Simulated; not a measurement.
## Sc2BC2: convergence with k mesh

Input of the first run (k mesh 3 × 3 × 3); the others differ in this setting and in those tied to it:

The input input.yaml:

```yaml
crystal:
  lattice:
    - [-1.66295, 1.66295, 5.33705]
    - [1.66295, -1.66295, 5.33705]
    - [1.66295, 1.66295, -5.33705]
  atoms:
    - { symbol: Sc, position: [0.65241, 0.65241, 0.0] }
    - { symbol: Sc, position: [0.34759, 0.34759, 0.0] }
    - { symbol: C, position: [0.86184, 0.86184, 0.0] }
    - { symbol: C, position: [0.13816, 0.13816, 0.0] }
    - { symbol: B, position: [0.0, 0.0, 0.0] }
hamiltonian:
  xc: lda
  pseudopotentials: { kind: paw }
kpoints:
  mp_grid: { grid: [3, 3, 3] }
scf:
  occupations: { method: fermi_dirac, width: 0.1 }
output:
  forces: true
  stress: true
  eigenvalues: true
```

Potentials or basis: built-in PAW.

The run is started by

```bash
$ dft run input.yaml --threads 2 --pin off --max-ram 5632MiB --backend cpu --events-out ev --progress --plain --runs-dir out
```

Hardware: 2 threads of Arm Neoverse V2 (shared host).

```csv
k mesh,"energy less the tightest run, at zero smearing (meV/atom)",pressure (GPa),largest force (eV/Å),SCF cycles,CPU time (s),peak memory (GiB)
3 × 3 × 3,48.95,-7.22,0.116,7,0.89,0.28
4 × 4 × 4,4.36,-7.50,0.203,7,1.3,0.29
5 × 5 × 5,3.27,-7.25,0.242,7,1.6,0.31
6 × 6 × 6,1.16,-7.25,0.224,7,2.3,0.33
8 × 8 × 8,0.42,-7.20,0.231,7,4,0.35
10 × 10 × 10,0.19,-7.20,0.231,7,6.6,0.38
13 × 13 × 13,0.07,-7.21,0.231,7,13,0.46
15 × 15 × 15,0.02,-7.21,0.231,7,18,0.54
18 × 18 × 18,0.00,-7.21,0.231,7,30,0.7
```

Against the tightest run, the energy stays within 1 meV/atom from 8 × 8 × 8 on; the pressure stays within 0.1 GPa from 5 × 5 × 5 on; the largest force stays within 0.005 eV/Å from 8 × 8 × 8 on. Meshes of other sizes hit other points, so gaps and Fermi surfaces needn't settle smoothly. The tightest run that finished is the yardstick and may itself not be fully converged.

Caveat, for the tightest run too: the PAW data sets come from PBE, with cores solved anew for the run's functional, which leaves a small shift of forces and pressure.
